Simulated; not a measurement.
This is a field-response calculation (clamped ions) with a plane-wave code on AlBO3 (R-3c) from a database structure; the level of theory is r2SCAN. The cell was relaxed beforehand with r2SCAN.

```yaml
crystal:
  lattice:
    - [2.2323489434, 1.2888472634, 4.5838776907]
    - [-2.2323489434, 1.2888472634, 4.5838776907]
    - [0.0, -2.5776945269, 4.5838776907]
  atoms:
    - { symbol: Al, position: [0.5, 0.5, 0.5] }
    - { symbol: Al, position: [0.0, 0.0, 0.0] }
    - { symbol: B, position: [0.75, 0.75, 0.75] }
    - { symbol: B, position: [0.25, 0.25, 0.25] }
    - { symbol: O, position: [0.75, 0.4414949824, 0.0585050176] }
    - { symbol: O, position: [0.4414949824, 0.0585050176, 0.75] }
    - { symbol: O, position: [0.9414949824, 0.25, 0.5585050176] }
    - { symbol: O, position: [0.25, 0.5585050176, 0.9414949824] }
    - { symbol: O, position: [0.5585050176, 0.9414949824, 0.25] }
    - { symbol: O, position: [0.0585050176, 0.75, 0.4414949824] }
kpoints:
  mp_grid: { grid: [6, 6, 6] }
hamiltonian:
  xc: r2scan
scf:
  occupations: { method: fixed }
dielectric: {}
```

The output follows, shortened, with numbered blanks.
```
Functional definition: r2SCAN
Crystal: 10 atoms, lattice volume = 79.131 Å³
Basis set: ecut = 500 eV, 1997 PW (Γ)
[1]
Symmetry: 12 space group operations
[2]
SCF 1 converged in 9 iterations: F = -4819.393178 eV  dr2 = 7.87e-13
Free energy (F): -4819.393178 eV
Fermi energy:    6.906327 eV
--- Per-component energies (eV) ---
  E_band       = -32.018024
  E_kinetic    = 1230.457759
  E_local      = -2082.077385
  E_nonlocal   = 325.162847
  E_hartree    = 737.721795
  E_xc         = -582.630109
  E_vxc        = -788.215365
  E_paw        = -2071.620468
  E_vpaw       = -241.092296
  E_vtau       = 48.296275
  E_ewald      = -2376.065446
  E_core_change = -0.348746
  ε∞ (high-frequency dielectric tensor):
[3]
  Born effective charges Z* (e; rows j = field, columns β = displacement):
    site 0:
[4]
    site 1:
[5]
    site 2:
[6]
    site 3:
[7]
    site 4:
[8]
    site 5:
[9]
    site 6:
[10]
    site 7:
[11]
    site 8:
[12]
    site 9:
[13]
```

Problem. What stood in the gaps? They hold the Born charges, ε∞ (with the ionic part, where printed), the band count, the count of irreducible k points.

Solution.
```
[1]
Bands: 34, of which v1, the nominal top of the filled ones, is band 24 counted from 1 (23 counted from 0)
[2]
k-points: 68 of 216 (irreducible under 2 space group operations, time reversal used)
[3]
        3.120630     0.000000     0.000000
        0.000000     3.120630     0.000000
        0.000000     0.000000     2.868424
[4]
         3.20483   -0.21956    0.00000
         0.21956    3.20483    0.00000
         0.00000    0.00000    3.10392
[5]
         3.20483    0.21956    0.00000
        -0.21956    3.20483    0.00000
         0.00000    0.00000    3.10392
[6]
         2.74583    0.00000    0.00000
         0.00000    2.74583    0.00000
         0.00000    0.00000    1.32351
[7]
         2.74583    0.00000    0.00000
         0.00000    2.74583    0.00000
         0.00000    0.00000    1.32351
[8]
        -1.80150    0.31533    0.24435
         0.31533   -2.16561    0.14107
         0.19629    0.11333   -1.47581
[9]
        -2.34767    0.00000    0.00000
         0.00000   -1.61944   -0.28215
         0.00000   -0.22666   -1.47581
[10]
        -1.80150   -0.31533   -0.24435
        -0.31533   -2.16561    0.14107
        -0.19629    0.11333   -1.47581
[11]
        -1.80150    0.31533    0.24435
         0.31533   -2.16561    0.14107
         0.19629    0.11333   -1.47581
[12]
        -2.34767    0.00000    0.00000
         0.00000   -1.61944   -0.28215
         0.00000   -0.22666   -1.47581
[13]
        -1.80150   -0.31533   -0.24435
        -0.31533   -2.16561    0.14107
        -0.19629    0.11333   -1.47581
```

Run as `dft run input.yaml --threads 4 --pin off --max-ram 6451MiB --backend cpu --events-out ev --progress --plain --runs-dir out`.

Problem. What wall time did it need on 4 threads of Intel(R) Xeon(R) Processor @ 2.50GHz (Skylake/Cascade Lake), on a shared host, load about 0.9 per core, and what peak of host memory did it reach?

Solution. About 2.3 min, with a peak of 1.8 GiB.

The values are computed, spin-unpolarised, and not measurements.
